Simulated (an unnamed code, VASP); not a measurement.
## Two plane-wave programs on ZnF2

```
Zn F
1.0
     4.66860   -0.01141    0.01728
    -0.01141    4.58210   -0.14464
     0.01146   -0.09593    3.24073
Zn F
2 4
Direct
  0.99988 0.00013 0.99966
  0.49990 0.50005 0.50030
  0.31230 0.29627 0.99490
  0.18823 0.79619 0.49387
  0.68795 0.70351 0.00546
  0.81174 0.20386 0.50581
```

Change from the starting cell: all atoms moved at random, sigma 0.15 Å a component, cell strained at random, sigma 0.03; relaxed back.

Alike in both runs: functional PBEsol; k mesh 6 × 6 × 8; occupations gaussian, width 0.05 eV; no spin polarisation.

The unnamed code relaxed the structure, and its values are those at the end. VASP's run is a single point on that final structure, the one shown.

|  | VASP | unnamed code |
| --- | --- | --- |
| version | VASP 6.6.1 | unnamed code |
| potentials or method | VASP PAW PBE potentials, release 64 (Zn, F) | scalar-relativistic, plane waves, PAW |
| plane-wave cutoff (eV) | 520 | 420 |
| valence electrons in the cell | 52 | 52 |

The unnamed code gave:

* gap on the k mesh at the Fermi level (eV): 3.33
* least direct gap on the mesh (eV): 3.35
* pressure (GPa): -0.2
* rms of the force components (eV/Å): 0.004

Q: What did VASP give for the same quantities?

A: gap on the k mesh at the Fermi level (eV): 3.26; least direct gap on the mesh (eV): 3.27; pressure (GPa): 0.4; rms of the force components (eV/Å): 0.006.

With one functional, cell and mesh, what is left measures potentials, basis and numerics. The unnamed code warned: «stress_scf_threshold_loose».

Caveats: the PAW data sets were made with another functional, which shifts forces and pressure a little (VASP). A k mesh can miss the band edges.

Run times:

- unnamed code: 150 s of wall time on 1 thread of an Arm Neoverse V2, started by `dft run input.yaml --threads 1 --pin off --max-ram 2560MiB --backend cpu --events-out ev --progress --plain --runs-dir out`.

Each time is that of a single run on a host shared with other jobs, which can slow it. The unnamed code's time covers its whole relaxation, of 5 steps. The unnamed code was a development build. These times show the scale of the cost.
